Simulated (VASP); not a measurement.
Here is a VASP 6.6.1 calculation.

The input INCAR:

```
ALGO     = Normal         # electronic algorithm
EDIFF    = 1E-7           # SCF threshold, eV
ENCUT    = 520            # plane-wave cutoff, eV
GGA      = PE             # functional
ISIF     = 2              # what is computed and relaxed
ISMEAR   = -1             # smearing method
LASPH    = True           # aspherical terms in the spheres
LCHARG   = False          # write CHGCAR
LREAL    = False          # projectors in reciprocal space
LWAVE    = False          # write WAVECAR
NBANDS   = 14             # bands
NELM     = 80             # most SCF steps
PREC     = Accurate       # precision mode
SIGMA    = 0.05           # smearing width, eV
```

The input KPOINTS:

```
k-points
0
Gamma
  10 10 10
```

File POSCAR:

```
ZrH2
1.0
    0.0000000000      2.4092250000      2.4092250000
    2.4092250000      0.0000000000      2.4092250000
    2.4092250000      2.4092250000      0.0000000000
Zr H
1 2
Direct
    0.0000000000      0.0000000000      0.0000000000
    0.2500000000      0.2500000000      0.2500000000
    0.7500000000      0.7500000000      0.7500000000
```

Potentials or basis: VASP PAW PBE potentials, release 64 (Zr_sv, H).

Command:

```bash
$ cat potpaw_PBE.64/Zr_sv/POTCAR potpaw_PBE.64/H/POTCAR > POTCAR
$ mpirun -np 1 vasp_std > vasp.out
```

Estimate the band gap on the k mesh.

none (metal or under the smearing width).

Estimate the pressure.

-0.9 GPa.

Run time: the PBE single point behind this (3 atoms in its input) took 14 s of wall time on one MPI rank of Intel Xeon Platinum 8488C (Sapphire Rapids). The host was shared with other jobs.
